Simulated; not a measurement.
The cell is COD entry 4331431, as deposited and not checked against the literature; nothing was relaxed.

An input for ThB$_{2}$Ru$_{3}$ and the output that it gave: DFT, PBE, PAW with the program's default frozen-core files, scalar-relativistic.

```yaml
crystal:
  lattice:
    - [5.5280006789, 0.0, 0.0]
    - [-2.7640003395, 4.7873890201, 0.0]
    - [0.0, 0.0, 3.07]
  atoms:
    - { symbol: Th, position: [0.0, 0.0, 0.0] }
    - { symbol: B, position: [0.3333333333, 0.6666666667, 0.0] }
    - { symbol: B, position: [0.6666666667, 0.3333333333, 0.0] }
    - { symbol: Ru, position: [0.5, 0.0, 0.5] }
    - { symbol: Ru, position: [0.5, 0.5, 0.5] }
    - { symbol: Ru, position: [0.0, 0.5, 0.5] }
kpoints:
  mp_grid: { grid: [6, 6, 9] }
  band_path:
    path:
      - [0.0, 0.0, 0.0]
      - [0.5, 0.0, 0.0]
      - [0.3333333333, 0.3333333333, 0.0]
      - [0.0, 0.0, 0.0]
      - [0.0, 0.0, 0.5]
      - [0.5, 0.0, 0.5]
      - [0.3333333333, 0.3333333333, 0.5]
      - [0.0, 0.0, 0.5]
      - [0.5, 0.0, 0.5]
    npoints: 8
scf:
  occupations: { method: fermi_dirac, width: 0.05 }
hamiltonian:
  xc: pbe
  pseudopotentials: { kind: paw }
output:
  forces: true
  stress: true
  eigenvalues: true
  efg: { contact_densities: true }
  populations: true
  bader: true
  dos: { projected: true, de: 0.2, e_range: [-14, 8] }
```

Output:

```
Th: projections on atomic orbitals take those of the free atom [Xe 4f14 5d10] 5f0 6s2 6p6 6d2 7s2, of charge +0.00 (hamiltonian.pseudopotentials.projection_atoms); the dataset's partial waves leave at most 9.8e-5 of an orbital's norm unspanned inside its sphere
Ru, Th: output.efg is read without spin–orbit coupling, which moves field gradients at and beside such atoms by some per cent and up to a factor of two; PAW files take it under magnetization.noncollinear and magnetization.spin_orbit
Engine: dft
Pseudopotentials: kind: paw
Pseudopotential: Th, paw, valence charge 12, recommended cutoff 420 eV (normal)
Pseudopotential: B, paw, valence charge 3, recommended cutoff 420 eV (normal)
Pseudopotential: Ru, paw, valence charge 16, recommended cutoff 420 eV (normal)
Functional definition: PBE
  parameter kappa = 0.804
  parameter beta = 0.06672455060314922
  exchange = pbe_x(kappa = kappa, mu = beta*pi^2/3)
  correlation = pbe_c(beta = beta)
Crystal: 6 atoms, lattice volume = 81.247 Å³
Basis set: ecut = 420 eV, 1589 PW (Γ), exchange–correlation on 80×80×48 points (8 copies of the dense FFT grid, shifted against one another)
Bands: 40, of which v1, the nominal top of the filled ones, is band 33 counted from 1 (32 counted from 0)
Symmetry: 24 space group operations
Space group: P6/mmm (ITA 191), of the structure as read, at distance tolerance 4.3e-5 Å
k-points: 35 of 324
Non-local potential: Th, projectors of the file, l = 0: 3, l = 1: 2, l = 2: 2, l = 3: 3
Non-local potential: B, projectors of the file, l = 0: 2, l = 1: 2, l = 2: 1
Non-local potential: Ru, projectors of the file, l = 0: 3, l = 1: 2, l = 2: 2, l = 3: 1
PAW form: soft (Blöchl's): semilocal exchange-correlation on the pseudo side does not see the compensation charge
PAW one-centre angular grid: Th, 590 points (default); XC on 64 Gauss nodes
PAW one-centre angular grid: B, 110 points (default); XC on 64 Gauss nodes
PAW one-centre angular grid: Ru, 590 points (default); XC on 64 Gauss nodes
Initial density: superposition of atomic densities (neutral atoms: chi_scale 0, normalization atom), corrected by the library's trained network
Initial wavefunctions: pseudopotential atomic-orbital guess
Functional: x = pbe(κ = 0.804, μ = 0.2195149727645171), c = pbe(β = 0.06672455060314922)
SCF iter   1: F=—  HF=-31184.583752 eV  |F-HF|=—  |Δ(HF+E_count)|=         —  Δρ=5.22e-3  dr2=4.04e-2  ethr=1.77e-3  ⟨swp⟩=5.1  Hψ=4643  notcnv=0  defer=2
preconditioner: auto → Kerker (q_TF=auto, 2.635 Å⁻¹)  [metal: Δε(μ)=0.011 eV  Ē_g=7.283 eV  σ=0.050 eV  W_gap=0.06  n_scr=32 (ndim 8)  ℏωp=26.1 eV  f_vac=0.000  D(μ)=4.92/eV (n_scr^D=44)]
SCF iter   2: F=—  HF=-31184.583074 eV  |F-HF|=—  |Δ(HF+E_count)|=   6.79e-4  Δρ=1.96e-3  dr2=4.66e-3  ethr=6.13e-5  ⟨swp⟩=1.8  Hψ=1821  notcnv=0  defer=13
SCF iter   3: F=—  HF=-31184.583115 eV  |F-HF|=—  |Δ(HF+E_count)|=   4.11e-5  Δρ=5.36e-4  dr2=1.76e-4  ethr=7.06e-6  ⟨swp⟩=2.1  Hψ=1674  notcnv=0  defer=13
SCF iter   4: F=—  HF=-31184.583141 eV  |F-HF|=—  |Δ(HF+E_count)|=   2.61e-5  Δρ=8.61e-5  dr2=6.04e-6  ethr=2.66e-7  ⟨swp⟩=2.0  Hψ=2498  notcnv=0  defer=13
SCF iter   5: F=—  HF=-31184.583136 eV  |F-HF|=—  |Δ(HF+E_count)|=   4.89e-6  Δρ=2.80e-5  dr2=6.82e-7  ethr=9.16e-9  ⟨swp⟩=2.1  Hψ=2043  notcnv=0  defer=13
SCF iter   6: F=-31184.583136 eV  HF=-31184.583136 eV  |F-HF|=3.23e-8  |Δ(HF+E_count)|=   4.55e-8  Δρ=6.62e-6  dr2=4.40e-8  ethr=1.52e-10  ⟨swp⟩=8.8  Hψ=6070  notcnv=0
SCF 1 converged in 6 iterations: F = -31184.583136 eV  dr2 = 4.40e-8
  greatest PAW one-centre occupation: 0.998 electrons in one spin orbital (limit 2), on the Ru atom at site 5 (counted from 0), in its partial waves of l = 0
NSCF: frozen V_eff on 65 k-points
SCF converged after 6 iterations
Free energy (F): -31184.583136 eV
Harris-Foulkes:  -31184.583136 eV  (|F-HF|=3.23e-8)
Internal energy: -31184.541146 eV  (E = F + TS)
E sigma→0 (E₀):  -31184.562141 eV
Entropy (-TS):   -0.041990 eV (-6.998 meV/atom)
Fermi energy:    19.424217 eV
--- Per-component energies (eV) ---
  E_band       = -199.275609
  E_kinetic    = 1870.980732
  E_local      = -5200.978644  (includes V_loc(G=0)·N_el)
  E_nonlocal   = 1214.549636
  E_hartree    = 1805.286942
  E_xc         = -1027.376552
  E_vxc        = -975.191824  (∫ρ·V_xc dr)
  E_paw        = -22589.956948  (= ΣΔE_a)
  E_vpaw       = -719.196636  (= ΣTr[D̂ρ^β])
  E_aug_tail   = -0.000546  (compensation charges beyond the density's cutoff)
  E_ewald      = -7257.045766
  E_smearing   = -0.041990  (= −TS)
  E_closure    = -0.000000  (closes the sum)
  Σ components = -31184.583136   (vs F -31184.583136, Δ=0.00e0)
--- Forces (eV/Å), atoms counted from 1 ---
  atom   1  Th    -0.00000000     0.00000000     0.00000000
  atom   2  B      0.00000000     0.00000000     0.00000000
  atom   3  B     -0.00000000    -0.00000000     0.00000000
  atom   4  Ru     0.00000000    -0.00000000     0.00000000
  atom   5  Ru     0.00000000     0.00000000     0.00000000
  atom   6  Ru     0.00000000     0.00000000     0.00000000
  max |Σ_I F_I| component: 1.85e-17 eV/Å
--- Stress (GPa, compression-positive) ---
        2.068863      -0.000000       0.000000
       -0.000000       2.068863       0.000000
        0.000000       0.000000       1.557964
  P = ⅓ Tr σ = 1.8986 GPa (18.986 kbar)
--- PAW observables at the nuclei: V_zz in 10²¹ V/m², potentials from the cell's mean, atoms counted from 1 ---
  atom   1  Th V_zz =   +89.935166   η = 0.0000   by run symmetry: allowed
            electrostatic potential = -20425.165529 V   contact ρ = 31074804.414582 e/Å³
  atom   2  B  V_zz =    -0.174543   η = 0.0000   by run symmetry: allowed
            electrostatic potential = -338.427363 V   contact ρ = 487.494192 e/Å³
  atom   3  B  V_zz =    -0.174543   η = 0.0000   by run symmetry: allowed
            electrostatic potential = -338.427363 V   contact ρ = 487.494192 e/Å³
  atom   4  Ru V_zz =    -6.326775   η = 0.1048   by run symmetry: allowed
            electrostatic potential = -6803.212841 V   contact ρ = 719484.594553 e/Å³
  atom   5  Ru V_zz =    -6.326775   η = 0.1048   by run symmetry: allowed
            electrostatic potential = -6803.212841 V   contact ρ = 719484.594555 e/Å³
  atom   6  Ru V_zz =    -6.326775   η = 0.1048   by run symmetry: allowed
            electrostatic potential = -6803.212841 V   contact ρ = 719484.594555 e/Å³
--- Band table (eV; the first three rows and the last of 35) ---
  k-point 0: bands = ["-52.8586", "-52.7940", "-52.7940", "-23.3732", "-22.9417", "-22.9417", "-22.8835", "-22.8107", "-22.8107", "-22.6144", "-22.6144", "-22.4909", "-19.4312", "2.4517", "2.4517", "4.3056", "9.3647", "13.4827", "13.4827", "13.7010", "14.6259", "14.7437", "15.1282", "16.1030", "16.1030", "17.7091", "17.7091", "18.5035", "18.5035", "19.5144", "19.5144", "19.7380", "19.7441", "19.7441", "19.8620", "21.1880", "21.1880", "21.2849", "21.3794", "22.4392"]
  k-point 1: bands = ["-52.8572", "-52.7928", "-52.7928", "-23.3707", "-22.9393", "-22.9393", "-22.9039", "-22.8290", "-22.8290", "-22.6127", "-22.6127", "-22.4895", "-19.3840", "2.5069", "2.5069", "3.6915", "9.5801", "12.9474", "13.7241", "13.7241", "14.7439", "15.4512", "15.5816", "16.2177", "16.2177", "17.1095", "17.1095", "18.5450", "18.5450", "19.0719", "19.0719", "19.4988", "20.2594", "20.5098", "20.5098", "21.0878", "21.2692", "21.2692", "21.3860", "22.5940"]
  k-point 2: bands = ["-52.8538", "-52.7895", "-52.7895", "-23.3644", "-22.9551", "-22.9334", "-22.9334", "-22.8753", "-22.8753", "-22.6083", "-22.6083", "-22.4858", "-19.2620", "2.3909", "2.6501", "2.6501", "10.1836", "12.0442", "14.3811", "14.3811", "14.5686", "16.2035", "16.2035", "16.3875", "16.5445", "16.5463", "16.5463", "18.5834", "18.5834", "18.6523", "18.6523", "19.0036", "20.1758", "20.1758", "20.5422", "21.3639", "21.4027", "22.1687", "22.1687", "22.3071"]
  k-point 34: bands = ["-52.8155", "-52.8155", "-52.7834", "-23.1065", "-23.1065", "-23.0042", "-23.0042", "-22.9625", "-22.8343", "-22.6922", "-22.5753", "-22.5753", "-19.0260", "0.5410", "2.9713", "2.9713", "11.8929", "11.8929", "14.3077", "14.3077", "14.7762", "15.6984", "15.6984", "15.9519", "16.2944", "16.2944", "16.8216", "18.5204", "18.5204", "18.5681", "18.5681", "18.8819", "19.5637", "20.3336", "20.6317", "20.6317", "21.4494", "21.9330", "21.9330", "22.6819"]
--- Löwdin populations: 6 sites ---
  site symbol       q [e]
     0     Th     11.8189
     1      B      3.5480
     2      B      3.5480
     3     Ru     15.6374
     4     Ru     15.6374
     5     Ru     15.6374
  spilling = 0.002619 (of n_electrons = 66.000000)
--- Bader charges: 6 sites ---
  site symbol  charge [e]  shift [e]
     0     Th      1.5382     0.0000
     1      B     -0.3228     0.0048
     2      B     -0.3227     0.0048
     3     Ru     -0.2975     0.0032
     4     Ru     -0.2976     0.0032
     5     Ru     -0.2975     0.0032
  estimated error of the sums over rays = 8.2e-4 e
```

Cost: the run behind this (6 atoms in its input) took 25 s of wall time on 2 threads (processor not recorded). The program was a development build.
